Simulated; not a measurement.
# ZrO2 (P2_1/c): settings compared

The runs below take ZrO2 through band structure, with r2SCAN, BLYP, revPBE, PBE.

All numbers are computed with an electronic-structure code; they aren't measurements. Logs are shortened: lines on timing, memory, paths and dates and some standing lists are left out, and cuts for length are marked.

**Experimental background.**

“The Role of Oxygen Vacancies in Phase Transition and the Optical Absorption Properties within Nanocrystalline ZrO2”, 2024, pmc:11173411 quotes, for a bulk crystal of ZrO2: band gap 5.83 eV (direct).

The results are compared with them further down.

## (1) Starting point

It takes space group P2_1/c (No. 14, monoclinic). Conventional cell: a = 5.149 Å, b = 5.202 Å, c = 5.323 Å, α = 90.00°, β = 99.16°, γ = 90.00°. Zr (site symmetry 1) is surrounded by 7 O at 2.05 to 2.27 Å. O (site symmetry 1) has 3 Zr at 2.05 to 2.16 Å as nearest neighbours. O (site symmetry 1) has 4 Zr at 2.15 to 2.27 Å as nearest neighbours.

## (2) Band structure, r2SCAN

Contents of input.yaml:

```yaml
crystal:
  lattice:
    - [5.1487, 0.0, 0.0]
    - [0.0, 5.2023, 0.0]
    - [-0.8477618041, 0.0, 5.2551587544]
  atoms:
    - { symbol: Zr, position: [0.2762, 0.4603, 0.709] }
    - { symbol: Zr, position: [0.7238, 0.9603, 0.791] }
    - { symbol: Zr, position: [0.7238, 0.5397, 0.291] }
    - { symbol: Zr, position: [0.2762, 0.0397, 0.209] }
    - { symbol: O, position: [0.0694, 0.1685, 0.8463] }
    - { symbol: O, position: [0.9306, 0.6685, 0.6537] }
    - { symbol: O, position: [0.9306, 0.8315, 0.1537] }
    - { symbol: O, position: [0.0694, 0.3315, 0.3463] }
    - { symbol: O, position: [0.449, 0.7441, 0.9792] }
    - { symbol: O, position: [0.551, 0.2441, 0.5208] }
    - { symbol: O, position: [0.551, 0.2559, 0.0208] }
    - { symbol: O, position: [0.449, 0.7559, 0.4792] }
hamiltonian:
  xc: r2scan
  pseudopotentials: { kind: paw }
kpoints:
  mp_grid: { grid: [5, 5, 5] }
  band_path:
    path:
      - [[0.0, 0.0, 0.0], [0.0, 0.0, 0.5], [-0.433986103, 0.0, 0.5714582014], [-0.5, 0.0, 0.5], [-0.5, 0.5, 0.5], [-0.566013897, 0.5, 0.4285417986], [-0.5, 0.5, 0.0], [-0.5, 0.0, 0.0], [-0.566013897, 0.0, 0.4285417986]]
      - [[-0.433986103, 0.5, 0.5714582014], [0.0, 0.5, 0.5], [0.0, 0.5, 0.0]]
      - [[0.0, 0.0, 0.5], [0.0, 0.5, 0.5]]
    npoints: 10
scf:
  occupations: { method: fermi_dirac, width: 0.05 }
  n_extra_bands: 30
output:
  forces: true
  stress: true
  eigenvalues: true
  fatbands: true
  write_density: true
  write_potential: true
  elf: true
  volumetric_format: npy
```

Potentials or basis: built-in PAW.

Started as:

```sh
$ dft run input.yaml --threads 4 --pin off --max-ram 11264MiB --backend cpu --events-out ev --progress --plain --runs-dir out
```

The log of the run:

```text
Warning: RAYON_NUM_THREADS=4 ignored (pool sized by the plan → 4); use --threads N
scf.n_extra_bands = 30 over 48 filled bands (N_el = 96.0): the run solves 78 bands
Engine: dft, x86_64-unknown-linux-gnu
Pseudopotentials: kind: paw
Pseudopotential: Zr, paw, valence charge 12, recommended cutoff 500 eV (meta_gga), Zr.paw
Pseudopotential: O, paw, valence charge 6, recommended cutoff 500 eV (meta_gga), O.paw
Functional definition: r2SCAN
  parameter k0 = 0.174
  parameter k1 = 0.065
  parameter a1 = 4.9479
  exchange = r2scan_x(k0 = k0, k1 = k1, a1 = a1)
  correlation = r2scan_c
Crystal: 12 atoms, lattice volume = 140.760 Å³
Basis set: ecut = 500 eV, 3617 PW (Γ), exchange–correlation on 160×160×160 points (64 copies of the dense FFT grid, shifted against one another)
Bands: 78, of which v1, the nominal top of the filled ones, is band 48 counted from 1 (47 counted from 0)
Symmetry: 4 space group operations
Space group: P21/c (ITA 14), of the structure as read, at distance tolerance 5.2e-5 Å
k-points: 39 of 125
Non-local potential: Zr, projectors of the file, l = 0: 3, l = 1: 2, l = 2: 2, l = 3: 2
Non-local potential: O, projectors of the file, l = 0: 2, l = 1: 2, l = 2: 1
PAW form: soft (Blöchl's): semilocal exchange-correlation on the pseudo side does not see the compensation charge
PAW frozen core: Zr, regenerated for the run's functional (the file was generated under x = pbe(κ = 0.804, μ = 0.2195149727645171), c = pbe(β = 0.06672455060314922))
PAW frozen core: O, regenerated for the run's functional (the file was generated under x = pbe(κ = 0.804, μ = 0.2195149727645171), c = pbe(β = 0.06672455060314922))
PAW one-centre angular grid: Zr, 590 points (default); XC on 160 Gauss nodes
PAW one-centre angular grid: O, 302 points (default); XC on 160 Gauss nodes
Initial density: superposition of atomic densities (neutral atoms: chi_scale 0, normalization atom), corrected by the library's trained network
Initial wavefunctions: pseudopotential atomic-orbital guess
Functional: x = r2scan, c = r2scan; τ floored in thin density (d = 2e-4 eV/Å³)
SCF iter   1: F=—  HF=-21352.673519 eV  |F-HF|=—  |Δ(HF+E_count)|=         —  Δρ=1.41e-2  dr2=3.35e-1  dr2_τ=7.38e-1  ethr=1.77e-3  ⟨swp⟩=5.6  Hψ=12345  notcnv=0  defer=388
preconditioner: auto → Resta (q_TF=auto, 2.560 Å⁻¹)  ε∞=2.9  [insulator: Δε(μ)=4.499 eV  Ē_g=21.189 eV  σ=0.050 eV  W_gap=1.00  n_scr=34 (ndim 8)  ℏωp=29.4 eV  f_vac=0.028  D(μ)=0.00/eV (n_scr^D=0)  ε∞_Penn≈2.9]
SCF iter   2: F=—  HF=-21352.900766 eV  |F-HF|=—  |Δ(HF+E_count)|=   2.27e-1  Δρ=6.72e-3  dr2=2.33e-2  dr2_τ=1.45e-2  ethr=3.49e-4  ⟨swp⟩=2.0  Hψ=4945  notcnv=0  defer=940
SCF iter   3: F=—  HF=-21352.900432 eV  |F-HF|=—  |Δ(HF+E_count)|=   3.34e-4  Δρ=2.91e-3  dr2=5.81e-3  dr2_τ=8.03e-4  ethr=2.43e-5  ⟨swp⟩=2.5  Hψ=3787  notcnv=0  defer=940
SCF iter   4: F=—  HF=-21352.900703 eV  |F-HF|=—  |Δ(HF+E_count)|=   2.71e-4  Δρ=6.04e-4  dr2=3.44e-4  dr2_τ=6.99e-5  ethr=6.05e-6  ⟨swp⟩=2.0  Hψ=3748  notcnv=0  defer=940
SCF iter   5: F=—  HF=-21352.900700 eV  |F-HF|=—  |Δ(HF+E_count)|=   2.74e-6  Δρ=2.25e-4  dr2=5.04e-5  dr2_τ=1.04e-5  ethr=3.59e-7  ⟨swp⟩=2.0  Hψ=3350  notcnv=0  defer=940
SCF iter   6: F=—  HF=-21352.900709 eV  |F-HF|=—  |Δ(HF+E_count)|=   8.85e-6  Δρ=5.26e-5  dr2=3.55e-6  dr2_τ=2.88e-7  ethr=5.25e-8  ⟨swp⟩=2.0  Hψ=3024  notcnv=0  defer=940
SCF iter   7: F=—  HF=-21352.900710 eV  |F-HF|=—  |Δ(HF+E_count)|=   1.09e-6  Δρ=1.64e-5  dr2=4.09e-7  dr2_τ=3.13e-8  ethr=3.70e-9  ⟨swp⟩=2.1  Hψ=3691  notcnv=0  defer=940
SCF iter   8: F=-21352.900710 eV  HF=-21352.900710 eV  |F-HF|=1.48e-8  |Δ(HF+E_count)|=   5.04e-8  Δρ=4.08e-6  dr2=2.46e-8  dr2_τ=6.30e-10  ethr=1.04e-10  ⟨swp⟩=14.9  Hψ=21738  notcnv=0
SCF 1 converged in 8 iterations: F = -21352.900710 eV  dr2 = 2.46e-8
NSCF: frozen V_eff on 113 k-points
SCF converged after 8 iterations
Free energy (F): -21352.900710 eV
Harris-Foulkes:  -21352.900710 eV  (|F-HF|=1.48e-8)
Internal energy: -21352.900710 eV  (E = F + TS)
E sigma→0 (E₀):  -21352.900710 eV
Fermi energy:    12.287695 eV
--- Per-component energies (eV) ---
  E_band       = -442.641973
  E_kinetic    = 2757.077841
  E_local      = -5078.373815  (includes V_loc(G=0)·N_el)
  E_nonlocal   = 678.204147
  E_hartree    = 1706.447219
  E_xc         = -1221.653312
  E_vxc        = -1704.960260  (∫ρ·V_xc dr)
  E_paw        = -13158.506203  (= ΣΔE_a)
  E_vpaw       = -611.467220  (= ΣTr[D̂ρ^β])
  E_aug_tail   = 0.008199  (compensation charges beyond the density's cutoff)
  E_vtau       = 103.967793  (kinetic-family band-sum trace: ∫τ·v_τ [+ j·A + Jᵃ·Aᵃ] dr)
  E_ewald      = -7035.190292
  E_core_change = -0.914494  (= ΣΔE_core)
  E_smearing   = -0.000000  (= −TS)
  E_closure    = 0.000000  (closes the sum)
  Σ components = -21352.900710   (vs F -21352.900710, Δ=0.00e0)
--- Forces (eV/Å), atoms counted from 1 ---
  atom   1  Zr    -0.05284975    -0.09008836     0.05600426
  atom   2  Zr     0.05284975    -0.09008836    -0.05600426
  atom   3  Zr     0.05284975     0.09008836    -0.05600426
  atom   4  Zr    -0.05284975     0.09008836     0.05600426
  atom   5  O     -0.02886060     0.00229658    -0.04405710
  atom   6  O      0.02886060     0.00229658     0.04405710
  atom   7  O      0.02886060    -0.00229658     0.04405710
  atom   8  O     -0.02886060    -0.00229658    -0.04405710
  atom   9  O      0.00610876    -0.10819692    -0.03504733
  atom  10  O     -0.00610876    -0.10819692     0.03504733
  atom  11  O     -0.00610876     0.10819692     0.03504733
  atom  12  O      0.00610876     0.10819692    -0.03504733
  max |Σ_I F_I| component: 2.78e-17 eV/Å
--- Stress (GPa, compression-positive) ---
        1.229116       0.000000      -0.351788
        0.000000       1.784656       0.000000
       -0.351786       0.000000       1.232852
  P = ⅓ Tr σ = 1.4155 GPa (14.155 kbar)
--- Band table (eV; the first three rows and the last of 39) ---
  k-point 0: bands = ["-38.8233", "-38.7584", "-38.7501", "-38.7501", "-16.8061", "-16.7457", "-16.7308", "-16.3655", "-16.2713", "-16.1977", "-16.1406", "-16.1087", "-16.0685", "-16.0375", "-15.9934", "-15.9158", "-8.4191", "-7.4711", "-7.3123", "-7.1967", "-6.6083", "-6.5091", "-6.2863", "-6.1761", "5.1274", "5.1339", "5.5492", "5.7000", "5.7274", "6.0775", "6.9102", "7.0533", "7.3532", "7.5469", "7.6102", "7.6749", "8.2726", "8.3113", "8.3778", "8.4216", "8.5249", "8.9650", "9.0642", "9.3780", "9.5841", "9.6806", "9.9702", "10.1964", "14.7237", "15.0982", "15.3452", "15.6361", "15.7188", "16.1177", "16.2283", "16.5478", "16.5731", "17.1409", "17.2450", "17.2891", "17.6198", "17.7081", "18.0808", "18.8452", "18.8674", "19.1873", "19.9282", "20.1293", "20.5766", "22.9275", "23.3715", "23.5061", "24.1380", "24.3387", "25.5102", "25.6047", "25.9252", "26.1400"]
  k-point 1: bands = ["-38.8170", "-38.7640", "-38.7507", "-38.7502", "-16.7666", "-16.7055", "-16.6691", "-16.4064", "-16.3348", "-16.1663", "-16.1404", "-16.1312", "-16.0755", "-16.0366", "-16.0027", "-15.9791", "-8.2570", "-7.4242", "-7.2931", "-7.1675", "-6.6553", "-6.5800", "-6.3764", "-6.2229", "5.2189", "5.3232", "5.6365", "5.8134", "5.9718", "6.2093", "6.7801", "7.0209", "7.1932", "7.4430", "7.5919", "7.8028", "7.9415", "8.1919", "8.2600", "8.5408", "8.6353", "8.7842", "8.9869", "9.3560", "9.5131", "9.6325", "9.8478", "10.0416", "14.7646", "15.1065", "15.1529", "15.6059", "15.9415", "16.1221", "16.4177", "16.5004", "16.7340", "16.8804", "17.3036", "17.6652", "17.7233", "17.9512", "18.1018", "18.8076", "18.8355", "19.2752", "19.7178", "20.1749", "20.4716", "22.0253", "23.5594", "23.8035", "24.3980", "24.4584", "25.3063", "25.9658", "26.1259", "26.2781"]
  k-point 2: bands = ["-38.8005", "-38.7802", "-38.7508", "-38.7505", "-16.6543", "-16.6081", "-16.5400", "-16.4848", "-16.4532", "-16.2668", "-16.1238", "-16.1094", "-16.1023", "-16.0713", "-16.0292", "-16.0232", "-7.8443", "-7.3781", "-7.3159", "-7.2521", "-6.6770", "-6.5683", "-6.5596", "-6.3771", "5.4780", "5.7006", "5.8375", "6.0366", "6.4852", "6.5080", "6.6622", "6.7047", "6.8198", "7.4028", "7.4374", "7.5654", "7.6923", "8.0371", "8.0986", "8.5504", "8.5873", "8.8057", "8.8729", "9.2780", "9.4718", "9.5144", "9.6725", "9.7904", "14.8663", "15.0025", "15.1941", "15.3558", "16.1491", "16.1608", "16.6227", "16.6708", "16.7626", "16.8006", "17.4117", "17.6088", "18.2618", "18.3072", "18.4626", "18.7370", "18.7823", "19.2274", "19.6675", "20.1839", "20.3364", "20.7807", "23.7708", "24.1196", "24.4582", "25.0136", "25.1019", "25.6991", "26.4197", "26.6324"]
  k-point 38: bands = ["-38.7897", "-38.7791", "-38.7582", "-38.7547", "-16.7348", "-16.6972", "-16.6200", "-16.5469", "-16.3325", "-16.2229", "-16.1425", "-16.1017", "-16.0520", "-16.0329", "-15.9987", "-15.9755", "-7.7786", "-7.5494", "-7.3134", "-7.2618", "-6.6710", "-6.6333", "-6.3815", "-6.3550", "5.6576", "5.7992", "6.0252", "6.0484", "6.1797", "6.4308", "6.5873", "6.6215", "7.0332", "7.3789", "7.5262", "7.8361", "7.8878", "7.9593", "8.3152", "8.5511", "8.6317", "8.8893", "8.9636", "8.9982", "9.2486", "9.3101", "9.4260", "9.5605", "14.8386", "14.9738", "15.2527", "15.4880", "15.9502", "15.9888", "16.1504", "16.2887", "16.5243", "16.7312", "17.3231", "17.5947", "17.9138", "17.9919", "18.6787", "19.1393", "19.3788", "19.5828", "19.9611", "20.1618", "21.0737", "21.7192", "22.1297", "22.5203", "23.9702", "24.2272", "25.0248", "25.4102", "27.0695", "27.3289"]
```

Wall time 51 s (4 threads of Intel Xeon at 2.70GHz, shared host); peak memory 1.4 GiB.

What came out:

```yaml
Free_energy: -21352.9007 eV
Pressure: 1.4 GPa
Largest_force: 0.119 eV/Å
Band_gap_on_the_k_mesh: 4.18 eV, indirect (least direct gap 4.23 eV)
Band_gap_along_the_path: 4.17 eV, indirect (least direct gap 4.21 eV)
```

Forces in eV/Å, atoms in the order of the input:
```
Zr  -0.053 -0.090  0.056
Zr   0.053 -0.090 -0.056
Zr   0.053  0.090 -0.056
Zr  -0.053  0.090  0.056
O   -0.029  0.002 -0.044
O    0.029  0.002  0.044
O    0.029 -0.002  0.044
O   -0.029 -0.002 -0.044
O    0.006 -0.108 -0.035
O   -0.006 -0.108  0.035
O   -0.006  0.108  0.035
O    0.006  0.108 -0.035
```

Stress tensor (GPa, compression positive):
```
 1.23  0.00 -0.35
 0.00  1.78  0.00
-0.35  0.00  1.23
```

Levels at the corners of the path, in eV from the valence-band top:
| point | band 44 | band 45 | band 46 | band 47 | band 48 | band 49 | band 50 | band 51 | band 52 | band 53 |
| --- | --- | --- | --- | --- | --- | --- | --- | --- | --- | --- |
| Γ | -0.82 | -0.61 | -0.52 | -0.23 | 0.00 | 4.53 | 4.90 | 5.15 | 5.44 | 5.52 |
| Y | -1.04 | -0.78 | -0.78 | -0.47 | -0.47 | 4.74 | 4.74 | 5.06 | 5.06 | 5.97 |
| H | -1.11 | -1.02 | -0.73 | -0.63 | -0.34 | 4.28 | 4.44 | 5.35 | 5.42 | 5.54 |
| C | -1.26 | -0.95 | -0.95 | -0.48 | -0.48 | 4.35 | 4.35 | 5.41 | 5.41 | 5.63 |
| E | -1.22 | -1.02 | -1.02 | -0.70 | -0.70 | 4.59 | 4.59 | 5.13 | 5.13 | 5.54 |
| M1 | -1.26 | -1.01 | -1.01 | -0.69 | -0.69 | 4.60 | 4.60 | 5.16 | 5.16 | 5.52 |
| A | -1.38 | -0.96 | -0.96 | -0.58 | -0.58 | 4.78 | 4.78 | 5.13 | 5.13 | 5.92 |
| X | -0.90 | -0.74 | -0.56 | -0.42 | -0.07 | 4.17 | 5.05 | 5.10 | 5.28 | 5.70 |
| H1 | -1.11 | -1.02 | -0.73 | -0.63 | -0.34 | 4.28 | 4.44 | 5.35 | 5.42 | 5.54 |
| M | -1.26 | -1.01 | -1.01 | -0.69 | -0.69 | 4.60 | 4.60 | 5.16 | 5.16 | 5.52 |
| D | -0.91 | -0.90 | -0.90 | -0.66 | -0.66 | 4.86 | 4.86 | 5.02 | 5.02 | 5.71 |
| Z | -1.05 | -0.82 | -0.82 | -0.44 | -0.44 | 5.02 | 5.02 | 5.41 | 5.41 | 5.77 |
| Y | -1.04 | -0.78 | -0.78 | -0.47 | -0.47 | 4.74 | 4.74 | 5.06 | 5.06 | 5.97 |
| D | -0.91 | -0.90 | -0.90 | -0.66 | -0.66 | 4.86 | 4.86 | 5.02 | 5.02 | 5.71 |

Caveat: the PAW data sets come from PBE, with cores solved anew for the run's functional, which leaves a small shift of forces and pressure.

## (3) Band structure, BLYP

Edit input.yaml of step 2 so:

```diff
@@ -19,3 +19,3 @@
 hamiltonian:
-  xc: r2scan
+  xc: blyp
   pseudopotentials: { kind: paw }
@@ -36,3 +36,3 @@
   eigenvalues: true
-  fatbands: true
+  fatbands: false
   write_density: true
```

Potentials or basis: built-in PAW.

Started as:

```sh
$ dft run input.yaml --threads 4 --pin off --max-ram 11264MiB --backend cpu --events-out ev --progress --plain --runs-dir out
```

The log of the run:

```text
Warning: RAYON_NUM_THREADS=4 ignored (pool sized by the plan → 4); use --threads N
[... 84 lines left out ...]
  k-point 2: bands = ["-36.7379", "-36.7189", "-36.6914", "-36.6911", "-15.2110", "-15.1715", "-15.1118", "-15.0603", "-15.0328", "-14.8649", "-14.7418", "-14.7290", "-14.7203", "-14.6899", "-14.6513", "-14.6444", "-6.1124", "-5.6553", "-5.5448", "-5.4823", "-4.9636", "-4.8612", "-4.8602", "-4.6861", "6.2752", "6.5016", "6.6232", "6.8217", "7.2584", "7.2794", "7.4275", "7.4777", "7.5706", "8.1573", "8.1877", "8.3124", "8.4364", "8.7742", "8.8312", "9.2572", "9.2967", "9.5072", "9.5708", "9.9761", "10.1562", "10.2041", "10.3517", "10.4703", "15.0794", "15.2097", "15.3668", "15.5293", "16.3196", "16.3236", "16.7694", "16.8261", "16.9064", "16.9480", "17.5457", "17.7283", "18.3999", "18.4956", "18.5775", "18.8363", "18.8849", "19.3171", "19.7782", "20.2448", "20.3678", "20.9058", "23.8503", "24.2566", "24.4890", "24.9861", "25.0976", "25.6172", "26.2547", "26.5297"]
  k-point 38: bands = ["-36.7279", "-36.7179", "-36.6983", "-36.6949", "-15.2866", "-15.2530", "-15.1841", "-15.1193", "-14.9252", "-14.8281", "-14.7569", "-14.7200", "-14.6719", "-14.6545", "-14.6234", "-14.6009", "-6.0267", "-5.7993", "-5.5545", "-5.5056", "-4.9661", "-4.9293", "-4.6861", "-4.6670", "6.4508", "6.5977", "6.8088", "6.8312", "6.9631", "7.2013", "7.3577", "7.3968", "7.7924", "8.1362", "8.2722", "8.5731", "8.6264", "8.6888", "9.0352", "9.2697", "9.3374", "9.5900", "9.6685", "9.6979", "9.9429", "10.0023", "10.1155", "10.2377", "15.0632", "15.1901", "15.4485", "15.6751", "16.1185", "16.1691", "16.3131", "16.4491", "16.6867", "16.8823", "17.4635", "17.7311", "18.0453", "18.1116", "18.7895", "19.2191", "19.4581", "19.6447", "20.0295", "20.1976", "21.1715", "21.8577", "22.2353", "22.6678", "23.9646", "24.2194", "24.8557", "25.2534", "26.9602", "27.1545"]
```

bands.tsv:

```text
[... 137 lines left out ...]
```

Run time: 23 s. Hardware: 4 threads of Intel Xeon at 2.70GHz, shared host; peak memory 1 GiB.

What came out:

```yaml
Free_energy: -21363.6604 eV
Pressure: 11.3 GPa
Largest_force: 0.156 eV/Å
Band_gap_on_the_k_mesh: 3.74 eV, indirect (least direct gap 3.79 eV)
Band_gap_along_the_path: 3.72 eV, indirect (least direct gap 3.77 eV)
```

Forces in eV/Å, atoms in the order of the input:
```
Zr  -0.003 -0.041  0.115
Zr   0.003 -0.041 -0.115
Zr   0.003  0.041 -0.115
Zr  -0.003  0.041  0.115
O   -0.065  0.036 -0.122
O    0.065  0.036  0.122
O    0.065 -0.036  0.122
O   -0.065 -0.036 -0.122
O   -0.097 -0.120 -0.024
O    0.097 -0.120  0.024
O    0.097  0.120  0.024
O   -0.097  0.120 -0.024
```

Levels at the corners of the path, in eV from the valence-band top:
| point | band 44 | band 45 | band 46 | band 47 | band 48 | band 49 | band 50 | band 51 | band 52 | band 53 |
| --- | --- | --- | --- | --- | --- | --- | --- | --- | --- | --- |
| Γ | -0.81 | -0.60 | -0.50 | -0.22 | 0.00 | 4.07 | 4.41 | 4.67 | 4.94 | 5.02 |
| Y | -1.02 | -0.76 | -0.76 | -0.46 | -0.46 | 4.28 | 4.28 | 4.57 | 4.57 | 5.47 |
| H | -1.08 | -0.99 | -0.71 | -0.62 | -0.33 | 3.84 | 4.00 | 4.86 | 4.93 | 5.04 |
| C | -1.22 | -0.92 | -0.92 | -0.47 | -0.47 | 3.91 | 3.91 | 4.92 | 4.92 | 5.14 |
| E | -1.19 | -0.99 | -0.99 | -0.69 | -0.69 | 4.14 | 4.14 | 4.67 | 4.67 | 5.06 |
| M1 | -1.23 | -0.98 | -0.98 | -0.67 | -0.67 | 4.15 | 4.15 | 4.69 | 4.69 | 5.04 |
| A | -1.34 | -0.93 | -0.93 | -0.56 | -0.56 | 4.33 | 4.33 | 4.65 | 4.65 | 5.42 |
| X | -0.88 | -0.72 | -0.55 | -0.42 | -0.07 | 3.72 | 4.58 | 4.61 | 4.79 | 5.20 |
| H1 | -1.08 | -0.99 | -0.71 | -0.62 | -0.33 | 3.84 | 4.00 | 4.86 | 4.93 | 5.04 |
| M | -1.23 | -0.98 | -0.98 | -0.67 | -0.67 | 4.15 | 4.15 | 4.69 | 4.69 | 5.04 |
| D | -0.89 | -0.88 | -0.88 | -0.64 | -0.64 | 4.40 | 4.40 | 4.54 | 4.54 | 5.21 |
| Z | -1.02 | -0.81 | -0.81 | -0.43 | -0.43 | 4.56 | 4.56 | 4.91 | 4.91 | 5.26 |
| Y | -1.02 | -0.76 | -0.76 | -0.46 | -0.46 | 4.28 | 4.28 | 4.57 | 4.57 | 5.47 |
| D | -0.89 | -0.88 | -0.88 | -0.64 | -0.64 | 4.40 | 4.40 | 4.54 | 4.54 | 5.21 |

Caveat: the pressure holds a Pulay correction of +0.8 GPa for the finite cutoff; the PAW data sets come from PBE, with cores solved anew for the run's functional, which leaves a small shift of forces and pressure.

(Part 1 of 2 ends here.)
